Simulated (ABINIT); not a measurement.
# AlAs (F-43m) in ABINIT: settings compared

One crystal, AlAs, is run at these levels: AM05, r2SCAN, SCAN, revPBE; tasks: band structure.

Everything below comes from runs of ABINIT 10.8.3 (patched build). Logs are shortened: lines on timing, memory, paths and dates and some standing lists are left out, and cuts for length are marked. The log counts tension as positive stress, the text compression.

## (1) The structure

It takes space group F-43m (No. 216, cubic). The conventional cell has a = 5.661 Å, b = 5.661 Å, c = 5.661 Å, α = 90.00°, β = 90.00°, γ = 90.00°. As (site symmetry -43m) has 4 Al at 2.45 Å as nearest neighbours. Al (site symmetry -43m) has 4 As at 2.45 Å as nearest neighbours.

## (2) Band structure, AM05

run.abi reads:

```
# Datasets: ground state, then fixed potential
ndtset 2

# Pseudopotentials
pp_dirpath "./"
pseudos "As.GGA_PBE-JTH.xml, Al.GGA_PBE-JTH.xml"

# Structure
acell 3*1.0 Angstrom
rprim
     0.0000000000     2.8304000000     2.8304000000
     2.8304000000     0.0000000000     2.8304000000
     2.8304000000     2.8304000000     0.0000000000
ntypat 2
znucl 33 13
natom 2
typat 1 2
xred
     0.7500000000     0.7500000000     0.7500000000
     0.0000000000     0.0000000000     0.0000000000

# Plane-wave basis
ecut 18.0
pawecutdg 36.0
pawxcdev 0

# Exchange and correlation
ixc -120135

# Bands and occupations
occopt 3
tsmear 0.00183747

# SCF cycle
nstep 100

# Output
iomode 3
prtwf 0
prteig 0
prtebands 0
enunit 1
prtden1 1

# Dataset 1
kptopt1 1
ngkpt1 8 8 8
nshiftk1 1
shiftk1 0.0 0.0 0.0
nband1 13
tolvrs1 1.0e-9

# Dataset 2: bands along G-X-W-K-G-L-U-W-L-K
iscf2 -2
getden2 1
nband2 19
nbdbuf2 4
tolwfr2 1.0e-11
kptopt2 -9
ndivsm2 6
prteig2 1
prtvol2 -3
kptbounds2
     0.0000000000     0.0000000000     0.0000000000
     0.5000000000     0.0000000000     0.5000000000
     0.5000000000     0.2500000000     0.7500000000
     0.3750000000     0.3750000000     0.7500000000
     0.0000000000     0.0000000000     0.0000000000
     0.5000000000     0.5000000000     0.5000000000
     0.6250000000     0.2500000000     0.6250000000
     0.5000000000     0.2500000000     0.7500000000
     0.5000000000     0.5000000000     0.5000000000
     0.3750000000     0.3750000000     0.7500000000
```

Potentials or basis: JTH PAW PBE v2.0.

Launch:

```sh
$ abinit run.abi > log 2>&1
```

run.abo:

```text
.Version 10.8.3 of ABINIT
 DATASET    1 : space group F-4 3 m (#216); Bravais cF (face-center cubic)
================================================================================
 Values of the parameters that define the memory need for DATASET  1.
     intxc =       0    ionmov =       0      iscf =      17    lmnmax =      18
     lnmax =       6     mgfft =      30  mpssoang =       3    mqgrid =    3001
     natom =       2  nloc_mem =       2    nspden =       1   nspinor =       1
    nsppol =       1      nsym =      24    n1xccc =       1    ntypat =       2
    occopt =       3   xclevel =       2
       mpw =        1135          nfft =       27000          nkpt =          29
 PAW method is used; the additional fine FFT grid is defined by:
   mgfftf=        45    nfftf =     91125
================================================================================
================================================================================

 DATASET    2 : space group F-4 3 m (#216); Bravais cF (face-center cubic)
================================================================================
 Values of the parameters that define the memory need for DATASET  2.
     intxc =       0    ionmov =       0      iscf =      -2    lmnmax =      18
     lnmax =       6     mgfft =      30  mpssoang =       3    mqgrid =    3001
     natom =       2  nloc_mem =       2    nspden =       1   nspinor =       1
    nsppol =       1      nsym =      24    n1xccc =       1    ntypat =       2
    occopt =       3   xclevel =       2
       mpw =        1135          nfft =       27000          nkpt =         103
 PAW method is used; the additional fine FFT grid is defined by:
   mgfftf=        45    nfftf =     91125
================================================================================
================================================================================

--------------------------------------------------------------------------------
------------- Echo of variables that govern the present computation ------------
--------------------------------------------------------------------------------
 -outvars: echo values of preprocessed input variables --------
            acell      1.8897261259E+00  1.8897261259E+00  1.8897261259E+00 Bohr
              amu      7.49215900E+01  2.69815390E+01
             ecut      1.80000000E+01 Hartree
           enunit           1
           getden1          0
           getden2          1
             iscf1         17
             iscf2         -2
              ixc     -120135
           jdtset        1    2
           kptopt1          1
           kptopt2         -9
         kptrlatt        8    0    0      0    8    0      0    0    8
          kptrlen1     6.05134157E+01
          kptrlen2     3.00000000E+01
            natom           2
            nband1         13
            nband2         19
           nbdbuf1          0
           nbdbuf2          4
           ndtset           2
           ndivsm1          0
           ndivsm2          6
            ngfft          30      30      30
          ngfftdg          45      45      45
             nkpt1         29
             nkpt2        103
            nstep         100
             nsym          24
           ntypat           2
           occopt           3
        pawecutdg      3.60000000E+01 Hartree
         pawxcdev           0
        prtebands           0
           prteig1          0
           prteig2          1
           prtvol1          0
           prtvol2         -3
            prtwf           0
            rprim      0.0000000000E+00  2.8304000000E+00  2.8304000000E+00
                       2.8304000000E+00  0.0000000000E+00  2.8304000000E+00
                       2.8304000000E+00  2.8304000000E+00  0.0000000000E+00
           shiftk1     0.00000000E+00  0.00000000E+00  0.00000000E+00
           shiftk2     5.00000000E-01  5.00000000E-01  5.00000000E-01
          spgroup         216
           tolvrs1     1.00000000E-09
           tolvrs2     0.00000000E+00
           tolwfr1     0.00000000E+00
           tolwfr2     1.00000000E-11
           tsmear      1.83747000E-03 Hartree
            typat      1  2
           useylm           1
           xangst      4.2456000000E+00  4.2456000000E+00  4.2456000000E+00
                       0.0000000000E+00  0.0000000000E+00  0.0000000000E+00
            xcart      8.0230212402E+00  8.0230212402E+00  8.0230212402E+00
                       0.0000000000E+00  0.0000000000E+00  0.0000000000E+00
             xred      7.5000000000E-01  7.5000000000E-01  7.5000000000E-01
                       0.0000000000E+00  0.0000000000E+00  0.0000000000E+00
            znucl       33.00000   13.00000

[... 207 lines left out ...]
meta: {optdriver: 0, ionmov: 0, optcell: 0, iscf: -2, paral_kgb: 0, }
...

 mkfilename : getden/=0, take file _DEN from output of DATASET   1.

 Real(R)+Recip(G) space primitive vectors, cartesian coordinates (Bohr,Bohr^-1):
 R(1)=  0.0000000  5.3486808  5.3486808  G(1)= -0.0934810  0.0934810  0.0934810
 R(2)=  5.3486808  0.0000000  5.3486808  G(2)=  0.0934810 -0.0934810  0.0934810
 R(3)=  5.3486808  5.3486808  0.0000000  G(3)=  0.0934810  0.0934810 -0.0934810
 Unit cell volume ucvol=  3.0603426E+02 bohr^3
 Angles (23,13,12)=  6.00000000E+01  6.00000000E+01  6.00000000E+01 degrees

 Coarse grid specifications (used for wave-functions):

 getcut: wavevector=  0.0000  0.0000  0.0000  ngfft=  30  30  30
         ecut(hartree)=     18.000   => boxcut(ratio)=   2.07893

 Fine grid specifications (used for densities):

 getcut: wavevector=  0.0000  0.0000  0.0000  ngfft=  45  45  45
         ecut(hartree)=     36.000   => boxcut(ratio)=   2.15365
--------------------------------------------------------------------------------

================================================================================
 Non-SCF case, kpt    1 (  0.00000  0.00000  0.00000), residuals and eigenvalues=
  6.39E-12  5.57E-12  4.04E-12  9.81E-12  8.32E-12  8.51E-12  2.76E-12  4.56E-12
  3.83E-12  9.63E-12  3.16E-12  3.58E-12  4.69E-12  7.92E-12  8.32E-13  1.86E-12
  2.12E-12  4.44E-12  7.66E-12
 -1.0953E+00 -1.0953E+00 -1.0953E+00 -1.0950E+00 -1.0950E+00 -2.6786E-01
  1.6869E-01  1.6869E-01  1.6869E-01  2.4275E-01  3.2536E-01  3.2536E-01
  3.2536E-01  4.9482E-01  5.0019E-01  5.0019E-01  5.8748E-01  5.8748E-01
  5.8748E-01
 Non-SCF case, kpt    2 (  0.02941  0.00000  0.02941), residuals and eigenvalues=
  7.09E-12  3.28E-12  7.77E-12  7.43E-12  6.48E-12  5.83E-12  4.85E-12  1.95E-12
  4.05E-12  6.00E-12  5.15E-12  2.13E-12  3.22E-12  4.90E-12  1.70E-12  6.95E-12
[... 799 lines left out ...]
  1.85E-12  8.57E-12  3.94E-12  8.82E-12  6.51E-12  5.68E-12  6.95E-12  3.44E-10
  1.13E-08  3.00E-07  1.34E-05
 -1.0953E+00 -1.0953E+00 -1.0953E+00 -1.0950E+00 -1.0950E+00 -1.9802E-01
 -1.9934E-02  4.1329E-02  1.0515E-01  2.5385E-01  3.6726E-01  4.5386E-01
  4.5437E-01  4.8966E-01  5.2190E-01  6.9880E-01  7.2142E-01  7.4665E-01
  7.7479E-01
 Non-SCF case, kpt  103 (  0.37500  0.37500  0.75000), residuals and eigenvalues=
  3.16E-12  4.38E-12  9.18E-12  7.12E-12  7.31E-12  4.41E-12  5.74E-12  7.19E-12
  7.40E-12  3.52E-12  4.99E-12  3.26E-12  5.36E-12  7.63E-12  5.54E-12  5.18E-08
  2.34E-07  4.03E-06  2.20E-05
 -1.0953E+00 -1.0953E+00 -1.0953E+00 -1.0950E+00 -1.0950E+00 -1.9678E-01
 -2.1114E-02  4.2574E-02  1.0215E-01  2.4963E-01  3.5073E-01  4.6763E-01
  4.7306E-01  4.8973E-01  5.2759E-01  7.0637E-01  7.3461E-01  7.5129E-01
  7.6800E-01

--- !ResultsGS
iteration_state: {dtset: 2, }
comment   : Summary of ground state results
lattice_vectors:
- [  0.0000000,   5.3486808,   5.3486808, ]
- [  5.3486808,   0.0000000,   5.3486808, ]
- [  5.3486808,   5.3486808,   0.0000000, ]
lattice_lengths: [   7.56418,    7.56418,    7.56418, ]
lattice_angles: [ 60.000,  60.000,  60.000, ] # degrees, (23, 13, 12)
lattice_volume:   3.0603426E+02
convergence: {deltae:  0.000E+00, res2:  0.000E+00, residm:  9.995E-12, diffor:  0.000E+00, }
etotal    :  -1.15964680E+02
entropy   :   0.00000000E+00
fermie    :   1.94480019E-01
cartesian_stress_tensor: null
pressure_GPa: null
xred      :
- [  7.5000E-01,   7.5000E-01,   7.5000E-01, As]
- [  0.0000E+00,   0.0000E+00,   0.0000E+00, Al]
cartesian_forces: null
force_length_stats: {min: null, max: null, mean: null, }
...

 Integrated electronic density in atomic spheres:
 ------------------------------------------------
 Atom  Sphere_radius  Integrated_density
    1        2.10392         12.77182381
    2        1.90363          0.74021075

================================================================================

 ----iterations are completed or convergence reached----

 Mean square residual over all n,k,spin=   51.501E-13; max=  99.953E-13
 reduced coordinates (array xred) for    2 atoms
       0.750000000000      0.750000000000      0.750000000000
       0.000000000000      0.000000000000      0.000000000000

 cartesian coordinates (angstrom) at end:
    1      4.24560000000000     4.24560000000000     4.24560000000000
    2      0.00000000000000     0.00000000000000     0.00000000000000
 length scales=  1.889726125908  1.889726125908  1.889726125908 bohr
              =  1.000000000000  1.000000000000  1.000000000000 angstroms
 Eigenvalues (   eV  ) for nkpt= 103  k points:
 kpt#   1, nband= 19, wtk=  1.00000, kpt=  0.0000  0.0000  0.0000 (reduced coord)
 -29.80585  -29.80585  -29.80585  -29.79685  -29.79685   -7.28888    4.59037    4.59037
   4.59037    6.60548    8.85341    8.85341    8.85341   13.46460   13.61088   13.61088
  15.98603   15.98603   15.98603
 kpt#   2, nband= 19, wtk=  1.00000, kpt=  0.0294  0.0000  0.0294 (reduced coord)
 -29.80585  -29.80583  -29.80583  -29.79686  -29.79685   -7.27743    4.46129    4.55664
   4.55664    6.74127    8.80925    8.90460    8.90460   13.43920   13.53862   13.62632
  16.01281   16.01281   16.10717
 kpt#   3, nband= 19, wtk=  1.00000, kpt=  0.0588  0.0000  0.0588 (reduced coord)
 -29.80587  -29.80578  -29.80578  -29.79687  -29.79682   -7.24319    4.14632    4.46046
   4.46046    7.07373    8.68461    9.05278    9.05278   13.03718   13.67236   13.73656
  16.09287   16.09287   16.38079
 kpt#   4, nband= 19, wtk=  1.00000, kpt=  0.0882  0.0000  0.0882 (reduced coord)
 -29.80590  -29.80570  -29.80570  -29.79689  -29.79679   -7.18648    3.74674    4.31498
   4.31498    7.49229    8.49845    9.28438    9.28438   12.54388   13.74866   14.04768
  16.22634   16.22634   16.68864
 kpt#   5, nband= 19, wtk=  1.00000, kpt=  0.1176  0.0000  0.1176 (reduced coord)
[... 381 lines left out ...]
   3.07752    7.21896   10.52690   11.37546   11.47733   13.65492   14.35289   17.47017
  19.25010   19.55013   21.83990
 kpt# 101, nband= 19, wtk=  1.00000, kpt=  0.4000  0.4000  0.7000 (reduced coord)
 -29.80576  -29.80457  -29.80433  -29.79701  -29.79636   -5.44563   -0.54113    1.21092
   2.96168    7.05191   10.41621   11.74205   11.88552   13.48350   14.22689   18.26386
  19.46839   19.96177   21.45545
 kpt# 102, nband= 19, wtk=  1.00000, kpt=  0.3875  0.3875  0.7250 (reduced coord)
 -29.80587  -29.80447  -29.80425  -29.79707  -29.79631   -5.38845   -0.54243    1.12462
   2.86126    6.90751    9.99376   12.35019   12.36414   13.32437   14.20154   19.01520
  19.63089   20.31745   21.08308
 kpt# 103, nband= 19, wtk=  1.00000, kpt=  0.3750  0.3750  0.7500 (reduced coord)
 -29.80598  -29.80438  -29.80419  -29.79713  -29.79625   -5.35469   -0.57455    1.15849
   2.77954    6.79265    9.54395   12.72492   12.87254   13.32616   14.35652   19.22138
  19.98982   20.44365   20.89836

== END DATASET(S) ==============================================================
================================================================================

 -outvars: echo values of variables after computation  --------
            acell      1.8897261259E+00  1.8897261259E+00  1.8897261259E+00 Bohr
           etotal1    -1.1596467988E+02
            fcart1    -0.0000000000E+00 -0.0000000000E+00 -0.0000000000E+00
                      -0.0000000000E+00 -0.0000000000E+00 -0.0000000000E+00
            rprim      0.0000000000E+00  2.8304000000E+00  2.8304000000E+00
                       2.8304000000E+00  0.0000000000E+00  2.8304000000E+00
                       2.8304000000E+00  2.8304000000E+00  0.0000000000E+00
           strten1    -3.1032053539E-05 -3.1032053539E-05 -3.1032053539E-05
                       0.0000000000E+00  0.0000000000E+00  0.0000000000E+00
           xangst      4.2456000000E+00  4.2456000000E+00  4.2456000000E+00
                       0.0000000000E+00  0.0000000000E+00  0.0000000000E+00
             xred      7.5000000000E-01  7.5000000000E-01  7.5000000000E-01
                       0.0000000000E+00  0.0000000000E+00  0.0000000000E+00
 Calculation completed.
```

It took 51 s on 1 thread of Arm Neoverse V1, shared host; peak memory 0.13 GiB.

What came out:

- Free energy: -3155.5597 eV
- Pressure: 0.9 GPa
- Band gap on the k mesh: 1.39 eV, indirect (least direct gap 2.02 eV)
- Band gap along the path: 1.39 eV, indirect (least direct gap 2.02 eV)
- Valence electrons inside the program's atomic spheres: As 12.77; Al 0.74

Levels at the corners of the path, in eV from the valence-band top:
| point | band 5 | band 6 | band 7 | band 8 | band 9 | band 10 | band 11 | band 12 | band 13 | band 14 |
| --- | --- | --- | --- | --- | --- | --- | --- | --- | --- | --- |
| Γ | -34.39 | -11.88 | 0.00 | 0.00 | 0.00 | 2.02 | 4.26 | 4.26 | 4.26 | 8.87 |
| X | -34.39 | -9.91 | -5.42 | -2.18 | -2.18 | 1.39 | 2.28 | 10.28 | 10.28 | 11.72 |
| W | -34.39 | -9.88 | -5.08 | -3.19 | -2.84 | 4.29 | 5.63 | 5.66 | 6.05 | 10.56 |
| K | -34.39 | -9.95 | -5.16 | -3.43 | -1.81 | 2.20 | 4.95 | 8.13 | 8.28 | 8.74 |
| Γ | -34.39 | -11.88 | 0.00 | 0.00 | 0.00 | 2.02 | 4.26 | 4.26 | 4.26 | 8.87 |
| L | -34.39 | -10.46 | -5.58 | -0.83 | -0.83 | 2.12 | 4.65 | 4.65 | 7.70 | 11.16 |
| U | -34.39 | -9.95 | -5.16 | -3.43 | -1.81 | 2.20 | 4.95 | 8.13 | 8.28 | 8.74 |
| W | -34.39 | -9.88 | -5.08 | -3.19 | -2.84 | 4.29 | 5.63 | 5.66 | 6.05 | 10.56 |
| L | -34.39 | -10.46 | -5.58 | -0.83 | -0.83 | 2.12 | 4.65 | 4.65 | 7.70 | 11.16 |
| K | -34.39 | -9.95 | -5.16 | -3.43 | -1.81 | 2.20 | 4.95 | 8.13 | 8.28 | 8.74 |

Caveat: the PAW data sets were made with another functional, which shifts forces and pressure a little.

## (3) Band structure, r2SCAN

run.abi, as its differences from that of step 2:

```diff
@@ -24,6 +24,7 @@
 pawecutdg 36.0
-pawxcdev 0
 
 # Exchange and correlation
-ixc -120135
+ixc -497498
+usekden 1
+pawxcdev 0
 
@@ -43,2 +44,3 @@
 prtden1 1
+prtkden1 1
 
@@ -50,3 +52,3 @@
 nband1 13
-tolvrs1 1.0e-9
+tolvrs1 1.0e-7
 
@@ -55,2 +57,3 @@
 getden2 1
+getkden2 1
 nband2 19
```

Potentials or basis: JTH PAW PBE v2.0.

Launch:

```sh
$ abinit run.abi > log 2>&1
```

run.abo:

```text
.Version 10.8.3 of ABINIT
 DATASET    1 : space group F-4 3 m (#216); Bravais cF (face-center cubic)
================================================================================
 Values of the parameters that define the memory need for DATASET  1.
     intxc =       0    ionmov =       0      iscf =      17    lmnmax =      18
     lnmax =       6     mgfft =      30  mpssoang =       3    mqgrid =    3001
     natom =       2  nloc_mem =       2    nspden =       1   nspinor =       1
    nsppol =       1      nsym =      24    n1xccc =       1    ntypat =       2
    occopt =       3   xclevel =       2
       mpw =        1135          nfft =       27000          nkpt =          29
 PAW method is used; the additional fine FFT grid is defined by:
   mgfftf=        45    nfftf =     91125
================================================================================
================================================================================

 DATASET    2 : space group F-4 3 m (#216); Bravais cF (face-center cubic)
[... 1609 lines left out ...]
   2.54017    7.04207    9.85889   13.23806   13.49752   13.82096   14.87267   20.06476
  20.90702   21.36516   21.79091

== END DATASET(S) ==============================================================
================================================================================

 -outvars: echo values of variables after computation  --------
            acell      1.8897261259E+00  1.8897261259E+00  1.8897261259E+00 Bohr
           etotal1    -1.0687681294E+02
            fcart1    -0.0000000000E+00 -0.0000000000E+00 -0.0000000000E+00
                      -0.0000000000E+00 -0.0000000000E+00 -0.0000000000E+00
            rprim      0.0000000000E+00  2.8304000000E+00  2.8304000000E+00
                       2.8304000000E+00  0.0000000000E+00  2.8304000000E+00
                       2.8304000000E+00  2.8304000000E+00  0.0000000000E+00
           strten1    -1.8415992141E-05 -1.8415992141E-05 -1.8415992141E-05
                       0.0000000000E+00  0.0000000000E+00  0.0000000000E+00
           xangst      4.2456000000E+00  4.2456000000E+00  4.2456000000E+00
                       0.0000000000E+00  0.0000000000E+00  0.0000000000E+00
             xred      7.5000000000E-01  7.5000000000E-01  7.5000000000E-01
                       0.0000000000E+00  0.0000000000E+00  0.0000000000E+00
 Calculation completed.
```

Run time: 2.8 min. Hardware: 1 thread of Arm Neoverse V1, shared host; peak memory 0.14 GiB.

What came out:

* Free energy: -2908.2662 eV
* Pressure: 0.5 GPa
* Band gap on the k mesh: 1.80 eV, indirect (least direct gap 2.67 eV)
* Band gap along the path: 1.80 eV, indirect (least direct gap 2.67 eV)
* Valence electrons inside the program's atomic spheres: As 12.79; Al 0.72

Levels at the corners of the path, in eV from the valence-band top:
| point | band 7 | band 8 | band 9 | band 10 | band 11 | band 12 |
| --- | --- | --- | --- | --- | --- | --- |
| Γ | 0.00 | 0.00 | 0.00 | 2.67 | 4.69 | 4.69 |
| X | -5.56 | -2.26 | -2.26 | 1.80 | 2.68 | 11.20 |
| W | -5.20 | -3.28 | -2.89 | 4.74 | 6.17 | 6.29 |
| K | -5.29 | -3.51 | -1.87 | 2.63 | 5.45 | 8.82 |
| Γ | 0.00 | 0.00 | 0.00 | 2.67 | 4.69 | 4.69 |
| L | -5.72 | -0.86 | -0.86 | 2.63 | 5.11 | 5.11 |
| U | -5.29 | -3.51 | -1.87 | 2.63 | 5.45 | 8.82 |
| W | -5.20 | -3.28 | -2.89 | 4.74 | 6.17 | 6.29 |
| L | -5.72 | -0.86 | -0.86 | 2.63 | 5.11 | 5.11 |
| K | -5.29 | -3.51 | -1.87 | 2.63 | 5.45 | 8.82 |

Caveat: totals of a meta-GGA on PAW files have another zero than those of a GGA; the PAW data sets were made with another functional, which shifts forces and pressure a little.

(Part 1 of 2 ends here.)
